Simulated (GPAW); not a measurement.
Runs of GPAW 26.7.0 on Si. It takes space group P6/mmm (No. 191, hexagonal). The conventional cell has a = 2.621 Å, b = 2.621 Å, c = 2.466 Å, α = 90.00°, β = 90.00°, γ = 120.00°. Si (site symmetry 6/mmm) has 8 Si at 2.47 to 2.62 Å as nearest neighbours. This isn't the form of Si at room conditions, which is diamond.

```csv
task,level,potentials or basis,spin,cell,optimizer,fmax,max steps,target pressure,convergence,gap on the mesh (eV),pressure (GPa)
single point,PBEsol,"PAW data sets generated in the run's folder for this functional, pw",off,as given,-,-,-,-,-,none,(a)
relaxation of cell and atoms,PBEsol,"PAW data sets generated in the run's folder for this functional, pw",off,relaxed to 5 GPa,LBFGS,0.02 eV/Å,100,5 GPa,density=1e-05 forces=0.0001,none,5.0
relaxation of cell and atoms,LDA,"the program's PAW data sets (release 1.2.1) made for this functional, pw","collinear, ferromagnetic start",relaxed from: volume scaled by 0.8,BFGS,0.02 eV/Å,40,-,density=1e-05 forces=0.0001,none,0.0
single point,revPBE+D4,"the program's PAW data sets (release 1.2.1) made for this functional, pw",off,as given,-,-,-,-,-,none,-3.4
```

Alike in all rows: k mesh 12 × 12 × 11; cutoff (eV) 600; smearing gaussian 0.05 eV.

Problem. Estimate the missing entries.

Solution. (a) 1.0.

Caveats: the real-space grid changes only in steps as the cell moves (some runs); each step starts from the last one's moments, so a moment once lost doesn't come back (some runs); pairwise dispersion overbinds metals, which lowers pressure and volume (some runs).

A gap of «none» marks a metal or a gap under the smearing width.

Runs at the PBE level aren't shown here.

Wall times: PBEsol single point, 9.8 s; revPBE+D4 single point, 10 s; PBEsol cell relaxation, 30 s; LDA cell relaxation, 61 s. They ran on one thread of Arm Neoverse V1. This isn't a like-for-like benchmark. The hosts were shared with other jobs.
